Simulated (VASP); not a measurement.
# Input and output of a VASP PBE single-point calculation on HgTe (strained database structure)

INCAR

```
LREAL = .FALSE.
LWAVE = .FALSE.
NBANDS = 36
ISIF = 2
ENCUT = 520
ISMEAR = -1
GGA = PE
LASPH = .TRUE.
NSW = 0
EDIFF = 1E-7
LCHARG = .FALSE.
NELM = 120
PREC = Accurate
IBRION = -1
SIGMA = 0.02
```

KPOINTS

```
KPOINTS created by Atomic Simulation Environment
0
Gamma
6 6 4
0 0 0
```

KPOINTS_OPT

```
special points
7
Reciprocal
0.0000000000 0.0000000000 0.0000000000 1
0.5000000000 0.0000000000 0.0000000000 1
0.3333333333 0.3333333333 0.0000000000 1
0.0000000000 0.0000000000 0.5000000000 1
0.5000000000 0.0000000000 0.5000000000 1
0.3333333333 0.3333333333 0.5000000000 1
0.0000000000 0.0000000000 0.0500000000 1
```

POSCAR

```
Hg Te
 1.0000000000000000
     4.5630838199897585    0.0000000000000000    0.0000000000000000
    -2.2815419099948793    3.9517465077088691    0.0000000000000000
     0.0000000000000000    0.0000000000000000   10.3297757734999998
 Hg  Te
   3   3
Cartesian
  1.5258751011751281  2.6428932012396227 -0.0000000000000000
  1.5113336176395029  0.0000000000000000  6.8865171823333329
 -0.7556668088197515  1.3088533064692469  3.4432585911666669
  1.2046209949097004  2.0864647670477710  5.1648878867499999
  2.1538418301703581  0.0000000000000000  1.7216292955833332
 -1.0769209150851791  1.8652817406610984  8.6081464779166676
```

VASP ran with the recommended PBE PAW datasets (54 valence electrons in the cell).

Command

```
mpirun -np 1 vasp_std
```

OSZICAR

```
N       E                     dE             d eps       ncg     rms          rms(c)
DAV:   1     0.359153935964E+03    0.35915E+03   -0.23845E+04  1728   0.132E+03
DAV:   2     0.100183548516E+02   -0.34914E+03   -0.33684E+03  1828   0.304E+02
DAV:   3    -0.108844869197E+02   -0.20903E+02   -0.20681E+02  2020   0.725E+01
DAV:   4    -0.112129949346E+02   -0.32851E+00   -0.32793E+00  2068   0.775E+00
DAV:   5    -0.112168153762E+02   -0.38204E-02   -0.38204E-02  1948   0.921E-01    0.123E+01
DAV:   6    -0.105328202309E+02    0.68400E+00   -0.17484E+00  1844   0.111E+01    0.985E+00
DAV:   7    -0.105195070181E+02    0.13313E-01   -0.55327E-01  1888   0.321E+00    0.299E+00
DAV:   8    -0.105133749507E+02    0.61321E-02   -0.64654E-02  1824   0.197E+00    0.104E+00
DAV:   9    -0.105135692178E+02   -0.19427E-03   -0.73648E-03  1900   0.662E-01    0.220E-01
DAV:  10    -0.105133538452E+02    0.21537E-03   -0.88963E-04  1856   0.255E-01    0.636E-02
DAV:  11    -0.105133757400E+02   -0.21895E-04   -0.34613E-04  1920   0.118E-01    0.623E-02
DAV:  12    -0.105133667921E+02    0.89479E-05   -0.50022E-05  1808   0.567E-02    0.269E-02
DAV:  13    -0.105133707881E+02   -0.39960E-05   -0.26404E-05  1864   0.246E-02    0.618E-02
DAV:  14    -0.105133678369E+02    0.29512E-05   -0.99782E-06  1784   0.231E-02    0.196E-02
DAV:  15    -0.105133682221E+02   -0.38516E-06   -0.16514E-06  1872   0.463E-03    0.138E-03
DAV:  16    -0.105133681477E+02    0.74348E-07   -0.27725E-08   940   0.843E-04
   1 F= -.10513368E+02 E0= -.10513368E+02  d E =-.181142E-07
       N       E                     dE             ncg
DAV:   1     0.347266935373E+04   -0.45337E+04      504
DAV:   2     0.103676349381E+04   -0.24359E+04      540
DAV:   3     0.897020075447E+03   -0.13974E+03      592
DAV:   4     0.894697270019E+03   -0.23228E+01      604
DAV:   5     0.894670907418E+03   -0.26363E-01      552
DAV:   6     0.894670013432E+03   -0.89399E-03      620
DAV:   7     0.894669999410E+03   -0.14022E-04      556
DAV:   8     0.894669998945E+03   -0.46526E-06      508
DAV:   9     0.894669998930E+03   -0.14983E-07      352
```

From OUTCAR

```
k-points           NKPTS =     24   k-points in BZ     NKDIM =     24   number of bands    NBANDS=     36

   NELECT =      54.0000    total number of electrons

   dimension x,y,z NGX =    36 NGY =   36 NGZ =   80
   dimension x,y,z NGXF=    72 NGYF=   72 NGZF=  160

  energy-cutoff  :      520.00
  volume of cell :      186.27
      direct lattice vectors                 reciprocal lattice vectors
     4.563083820  0.000000000  0.000000000     0.219150040  0.126526334  0.000000000
    -2.281541910  3.951746508  0.000000000     0.000000000  0.253052669  0.000000000
     0.000000000  0.000000000 10.329775773     0.000000000  0.000000000  0.096807522

 k-points in reciprocal lattice and weights: KPOINTS created by Atomic Simulation Env
   0.00000000  0.00000000  0.00000000       0.007
   0.16666667  0.00000000  0.00000000       0.042
   0.33333333  0.00000000  0.00000000       0.042
   0.50000000  0.00000000  0.00000000       0.021
   0.16666667  0.16666667  0.00000000       0.042
   0.33333333  0.16666667  0.00000000       0.083
   0.33333333  0.33333333  0.00000000       0.014
   0.00000000  0.00000000  0.25000000       0.014
   ...

 E-fermi :   4.0040

 k-point     1 :       0.0000    0.0000    0.0000
  band No.  band energies     occupation
      1      -8.3575      2.00000
      2      -7.4714      2.00000
      3      -7.4714      2.00000
      4      -3.6613      2.00000
      5      -3.6613      2.00000
      6      -3.4150      2.00000
      7      -3.3783      2.00000
      8      -3.3783      2.00000
      9      -3.2337      2.00000
     10      -3.1366      2.00000
     11      -3.1365      2.00000
     12      -3.1365      2.00000
     13      -2.9547      2.00000
     14      -2.9547      2.00000
     15      -2.9317      2.00000
     16      -2.8805      2.00000
     17      -2.8805      2.00000
     18      -2.8575      2.00000
     19      -0.9306      2.00000
     20      -0.9306      2.00000
     21       2.0432      2.00000
     22       2.0585      2.00000
     23       2.5118      2.00000
     24       2.5118      2.00000
     25       3.4916      2.00000
     26       3.5463      2.00000
     27       3.5463      2.00000
     28       4.2702      0.00000
     29       5.9129      0.00000
     30       5.9129      0.00000
     31       6.9445      0.00000
     32       6.9445      0.00000
     33       7.6982      0.00000
     34       8.2562      0.00000
     35       8.2562      0.00000
     36       9.0758      0.00000

 k-point     2 :       0.1667    0.0000    0.0000
  band No.  band energies     occupation
      1      -8.2126      2.00000
      2      -7.4458      2.00000
      3      -7.4075      2.00000
      4      -3.6919      2.00000
      5      -3.6762      2.00000
      6      -3.3941      2.00000
      7      -3.3290      2.00000
      8      -3.2610      2.00000
      9      -3.2160      2.00000
     10      -3.1363      2.00000
     11      -3.1219      2.00000
     12      -3.1147      2.00000
     13      -2.9835      2.00000
     14      -2.9497      2.00000
     15      -2.9139      2.00000
     16      -2.8667      2.00000
     17      -2.8473      2.00000
     18      -2.8451      2.00000
     19      -0.9468      2.00000
     20      -0.7814      2.00000
     21       0.6722      2.00000
     22       1.5640      2.00000
     23       2.3411      2.00000
     24       2.4968      2.00000
     25       2.6736      2.00000
     26       3.1991      2.00000
     27       3.5372      2.00000
     28       4.8719      0.00000
     29       5.6994      0.00000
     30       6.0764      0.00000
     31       6.7713      0.00000
     32       7.4167      0.00000
     33       8.1213      0.00000
     34       8.4200      0.00000
     35       8.6038      0.00000
     36       9.0865      0.00000

 k-point     3 :       0.3333    0.0000    0.0000
  band No.  band energies     occupation
      1      -7.8673      2.00000
      2      -7.4193      2.00000
      3      -7.2742      2.00000
      4      -3.6766      2.00000
      5      -3.6400      2.00000
      6      -3.3922      2.00000
      7      -3.2699      2.00000
      8      -3.2133      2.00000
      9      -3.1881      2.00000
     10      -3.0900      2.00000
     11      -3.0882      2.00000
     12      -3.0624      2.00000
     13      -2.9614      2.00000
     14      -2.9253      2.00000
     15      -2.8448      2.00000
     16      -2.8350      2.00000
     17      -2.7914      2.00000
     18      -2.7097      2.00000
     19      -1.2952      2.00000
     20      -0.8166      2.00000
     21      -0.2423      2.00000
     22       0.9810      2.00000
     23       1.3950      2.00000
     24       1.8343      2.00000
     25       2.1423      2.00000
     26       2.7978      2.00000
     27       3.0909      2.00000
     28       4.8138      0.00000
     29       5.4574      0.00000
     30       5.7397      0.00000
     31       6.6074      0.00000
     32       8.1224      0.00000
     33       8.1681      0.00000
     34       8.3449      0.00000
     35       9.4490      0.00000
     36       9.8322      0.00000

 k-point     4 :       0.5000    0.0000    0.0000
  band No.  band energies     occupation
      1      -7.6254      2.00000
      2      -7.4486      2.00000
      3      -7.2092      2.00000
      4      -3.6354      2.00000
      5      -3.5855      2.00000
      6      -3.4079      2.00000
      7      -3.2589      2.00000
      8      -3.2577      2.00000
      9      -3.2085      2.00000
     10      -3.0831      2.00000
     11      -3.0617      2.00000
     12      -3.0134      2.00000
     13      -2.9227      2.00000
     14      -2.9006      2.00000
     15      -2.8950      2.00000
     16      -2.8134      2.00000
     17      -2.7926      2.00000
     18      -2.3659      2.00000
     19      -1.4769      2.00000
     20      -1.3976      2.00000
     21      -0.1550      2.00000
     22       0.3310      2.00000
     23       1.2882      2.00000
     24       1.5808      2.00000
     25       2.2879      2.00000
     26       2.6288      2.00000
     27       2.8155      2.00000
     28       4.3132      0.00000
     29       5.1854      0.00000
     30       5.4555      0.00000
     31       6.4402      0.00000
     32       7.9326      0.00000
     33       8.1673      0.00000
     34       9.4257      0.00000
     35       9.6076      0.00000
     36      10.0254      0.00000

 k-point     5 :       0.1667    0.1667    0.0000
  band No.  band energies     occupation
      1      -7.9654      2.00000
      2      -7.4013      2.00000
      3      -7.3277      2.00000
      4      -3.6924      2.00000
      5      -3.6596      2.00000
      6      -3.3175      2.00000
      7      -3.3155      2.00000
      8      -3.2182      2.00000
      9      -3.1824      2.00000
     10      -3.1259      2.00000
     11      -3.0802      2.00000
     12      -3.0509      2.00000
     13      -2.9982      2.00000
     14      -2.9158      2.00000
     15      -2.9116      2.00000
     16      -2.8430      2.00000
     17      -2.7902      2.00000
     18      -2.7822      2.00000
     19      -1.0779      2.00000
     20      -0.6973      2.00000
     21      -0.2382      2.00000
     22       1.1426      2.00000
     23       1.7010      2.00000
     24       2.0800      2.00000
     25       2.1308      2.00000
     26       2.2558      2.00000
     27       3.4548      2.00000
     28       5.3957      0.00000
     29       5.4356      0.00000
     30       6.0781      0.00000
     31       7.1802      0.00000
     32       7.7703      0.00000
     33       7.8168      0.00000
     34       8.0866      0.00000
     35       8.8601      0.00000
     36       9.4803      0.00000

 ...

  Total        2.7126130      2.7126130      2.6056676      0.0000000      0.0000000      0.0000000
  in kB       23.3324317     23.3324317     22.4125451      0.0000000      0.0000000      0.0000000
  external PRESSURE =      23.0258028 kB  Pullay stress =       0.0000000 kB

 POSITION                                       TOTAL-FORCE (eV/Angst)
 -----------------------------------------------------------------------------------
      1.52588      2.64289      0.00000        -0.020654     -0.035773     -0.000000
      1.51133      0.00000      6.88652         0.041307      0.000000      0.000000
     -0.75567      1.30885      3.44326        -0.020654      0.035773     -0.000000
      1.20462      2.08646      5.16489         0.097801      0.169397     -0.000000
      2.15384      0.00000      1.72163        -0.195603      0.000000     -0.000000
     -1.07692      1.86528      8.60815         0.097801     -0.169397     -0.000000
 -----------------------------------------------------------------------------------
    total drift:                                0.000002      0.000004     -0.000000

  FREE ENERGIE OF THE ION-ELECTRON SYSTEM (eV)
  ---------------------------------------------------
  free  energy   TOTEN  =       -10.5133681477 eV

  energy  without entropy=      -10.5133681296  energy(sigma->0) =      -10.51336814
```

- gap between bands v and c: 0.53 eV
- least direct gap: 0.71 eV
- pressure: 2.3 GPa
- largest force: 0.20 eV/Å

Band v is the last that the valence electrons fill when counted band by band, and c is the next.

The run took about 2.9 min on one core of a shared host (Intel Xeon Platinum 8488C) and held 0.46 GiB at most.
